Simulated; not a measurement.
**CoPdO$_{2}$: reading a single point**

```
Pd Co O
1.0
     1.42315    0.82166    5.96273
    -2.84630    1.64331   11.92546
     0.00000   -1.64331    5.96273
Pd Co O
2 2 4
Direct
  0.00000 0.00000 0.00000
  0.00000 0.50000 0.00000
  0.50000 0.25000 0.50000
  0.50000 0.75000 0.50000
  0.11215 0.05607 0.11215
  0.11215 0.55607 0.11215
  0.88785 0.44393 0.88785
  0.88785 0.94393 0.88785
```

Level: PBE, with U_eff = 4.91 eV on Co d (all-electron-ortho-atomic projectors), collinear spin; 420 eV; 7×4×7 Γ-centred mesh; fermi-dirac occupations (width 0.0187 eV); the program, fixed geometry.

The state carries no moments; the state need not be the lowest.

Q: Metal or insulator?

A: It is a metal, with about 1.8 states/eV a cell as the mean within 0.25 eV of the Fermi level, mostly Pd d (62 %) and O p (16 %).

Q: Give the Bader charges.

A: Bader charges in e: Co +1.42, Pd +0.46, O -0.94. In the mean Co gives up most and O takes most.

Q: Is the cell too large or too small?

A: The pressure is 2.6 GPa (compression positive), so with the atoms held at these fractions the cell would first expand. The principal stresses 0.6, 2.9, 4.2 GPa differ, so its shape would change too.

Q: What do density and ELF say about some of the short contacts?

A: Co–O at 1.91 Å: least valence density 0.70 e/Å³ and ELF 0.13 there. Pd–O at 2.01 Å: least valence density 0.75 e/Å³ and ELF 0.23 there. Both are smooth PAW fields, read partly inside the augmentation spheres.

Q: Where is the largest force?

A: The largest is on O7 (and as large on other atoms): 0.14 eV/Å, components (-0.01, 0.01, 0.14). It makes 123° with the line to a nearest neighbour, Co3 at 1.91 Å.

Origin: a database entry at a rescaled volume. Caveats: the input typed no starting moments; the k mesh is coarse if the cell is a metal.

Run time: the run behind this (8 atoms in its input) took 94 s (wall time) on one thread (processor not recorded). The program was a development build.
